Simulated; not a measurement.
Crystal: CuPd.

```
Pd Cu
1.0
     1.35458    0.78207    4.21895
    -1.35458    0.78207    4.21895
     0.00000   -1.56413    4.21895
Pd Cu
1 1
Cartesian
  0.0000 0.0000 6.3284
  0.0000 0.0000 0.0000
```

The cell comes from a database or a generator and needn't be the stable form of this composition.

| Property | Result |
| --- | --- |
| Program | unnamed code |
| Task | relaxation of cell and atoms |
| Functional | HF |
| Potentials or basis | built-in PAW |
| Cutoff | 420 eV (not typed: the program's choice for these potentials) |
| k mesh | 6 × 6 × 6 |
| Occupations | fermi-dirac, width 0.05 eV |
| Spin | no spin polarisation |

At the start: volume 13.41 Å³/atom.

Where does the relaxation end?

It ends after 10 steps and the volume is 16.76 Å³/atom (+25.0 %); space group R-3m (No. 166, to 0.05 Å).

Step by step:
```tsv
step	energy change (eV)	largest force (eV/Å)	volume (Å³)
1	0.0000	0.0000	26.82
2	-0.2868	0.0000	29.91
3	-0.3534	0.0000	32.09
4	-0.3607	0.0000	33.49
5	-0.3589	0.0000	33.82
6	-0.3583	0.0000	33.89
7	-0.4272	0.0000	33.89
8	-0.4318	0.0000	33.56
9	-0.4324	0.0000	33.52
10	-0.4267	0.0000	33.52
```

Final structure:
```yaml
crystal:
  lattice:
    - [1.50485, 0.86882, 4.27234]
    - [-1.50485, 0.86882, 4.27234]
    - [0.00000, -1.73765, 4.27234]
  atoms:
    - { symbol: Pd, position: [0.50000, 0.50000, 0.50000] }
    - { symbol: Cu, position: [0.00000, 0.00000, 0.00000] }
```

Caveat: the k mesh is coarse (spacing up to 0.45 Å⁻¹), so the values aren't converged, least of all with exact exchange; the volume moved by over 15 %; the plane-wave basis is chosen anew once the cell has moved, so the energies of steps on either side of that aren't comparable; the pressure holds a Pulay correction of +1.9 GPa for the finite cutoff; the PAW data sets come from PBE, with cores solved anew for the run's functional, which leaves a small shift of forces and pressure.

Run time: a run of the HF cell relaxation behind this (2 atoms in its input) took 9.9 min (wall time) on 2 threads of Arm Neoverse N1, with a peak memory of 1.4 GiB. The command was `dft run input.yaml --threads 2 --pin off --max-ram 5632MiB --backend cpu --events-out ev --progress --plain --runs-dir out`. The host was shared with other jobs. The program was a development build.
